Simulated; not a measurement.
# CaSi$_{2}$: strain and displacement

```
Ca Si
1.0
     3.85000    0.00000    0.00000
    -1.92500    3.33420    0.00000
     0.00000    0.00000    5.20000
Ca Si
1 2
Direct
  0.00000 0.00000 0.00000
  0.33333 0.66667 0.40000
  0.66667 0.33333 0.60000
```

Atom numbers follow the list: Ca1, Si2, Si3.

The cell comes from COD entry 1536814, which wasn't checked; take it as a given geometry.

All numbers below come from an electronic-structure code, DFT, LDA, all-electron LAPW, scalar-relativistic.

Settings: a Γ-centred 11×11×7 k mesh, Fermi–Dirac smearing of 0.08 eV, basis error target 0.5 meV/atom, no spin polarisation.

The unchanged cell is at -4.75 GPa.

In a metal, stresses and small energies carry noise from the k mesh.

x, y and z are the Cartesian axes of the cell as listed; fractional coordinates follow a strain, and an engineering shear is twice the off-diagonal strain component.

With this change (equal xy, yz and zx engineering shear strains of -2 %), what becomes of the energy and stress and forces?

Energy change +2 meV/atom; stress change (xx, yy, zz, yz, xz, xy) -0.38, 0.47, 0.02, 0.81, 0.43, 0.52 GPa, compression positive; change of the force on Si2 (-0.048, -0.072, 0.003) eV/Å.

With this change (equal xy, yz and zx engineering shear strains of -1 %), what becomes of the energy and stress and forces?

Energy change under 1 meV/atom; stress change (xx, yy, zz, yz, xz, xy) -0.18, 0.21, 0.00, 0.40, 0.22, 0.26 GPa, compression positive; change of the force on Si2 (-0.023, -0.036, 0.001) eV/Å.

With this change (equal xy, yz and zx engineering shear strains of +1 %), what becomes of the energy and stress and forces?

Energy change under 1 meV/atom; stress change (xx, yy, zz, yz, xz, xy) 0.18, -0.15, 0.00, -0.40, -0.23, -0.27 GPa, compression positive; change of the force on Si2 (0.021, 0.036, 0.001) eV/Å.

With equal xy, yz and zx engineering shear strains of +2 %: energy change +2 meV/atom; stress change (xx, yy, zz, yz, xz, xy) 0.34, -0.25, 0.02, -0.80, -0.46, -0.55 GPa, compression positive; change of the force on Si2 (0.041, 0.072, 0.003) eV/Å.

Cost: 5 timed runs behind this (inputs of 3 atoms) needed 45 s to 2.5 min of wall time each (median 2.4 min), on one thread of Arm Neoverse V1. Launch command: `dft run input.yaml --threads 1 --pin off --max-ram 4096MiB --backend cpu --events-out ev --progress --plain --runs-dir out`. The hosts were shared, and the program was a development build.
